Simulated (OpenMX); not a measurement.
Crystal: TaC.

```
CELL_PARAMETERS angstrom
0.00000 2.22300 2.22300
2.22300 0.00000 2.22300
2.22300 2.22300 0.00000
ATOMIC_POSITIONS crystal
Ta 0.00000 0.00000 0.00000
C 0.50000 0.50000 0.50000
```

| Item | Value |
| --- | --- |
| Program | OpenMX 3.8.5 |
| Task | single point |
| Functional | PBE |
| Potentials or basis | OpenMX 2013 PBE set, Ta7.0-s3p2d2f1, C6.0-s2p2d1, grid cutoff 400 Ry |
| k mesh | 11 × 11 × 11 |
| Occupations | fermi-dirac, width 0.05 eV |
| Spin | no spin polarisation |

On this cell: pressure 2.9 GPa; largest force zero by symmetry; band gap on the k mesh none (metal or under the smearing width).

The same run follows on a disturbed copy (atoms moved at random, drawn with an rms of 0.05 Å):

```xyz
2
Lattice="0.0000 2.2230 2.2230 2.2230 0.0000 2.2230 2.2230 2.2230 0.0000" Properties=species:S:1:pos:R:3 pbc="T T T"
Ta   -0.0618   -0.0140   -0.0017
C     2.2275    2.2259    2.2013
```

Problem. What changes?

Solution. The energy (extrapolated to zero smearing) moves by +16.7 meV/atom; pressure 3.8 GPa; largest force 0.948 eV/Å; band gap on the k mesh none (metal or under the smearing width).

Forces in eV/Å, atoms in the order of the input:
```
Ta   0.880  0.220 -0.265
C   -0.885 -0.214  0.264
```

Caveats: the basis of atomic orbitals isn't converged, which shifts pressures, moduli and gaps.

Cost: of two timed runs behind this (PBE single point; inputs of 2 atoms), the shorter took 2.5 min of wall time and the longer 2.7 min, on one thread of Arm Neoverse V1. Launch command: `openmx TaC.dat -nt 1 > TaC.std`. The hosts were shared with other jobs.
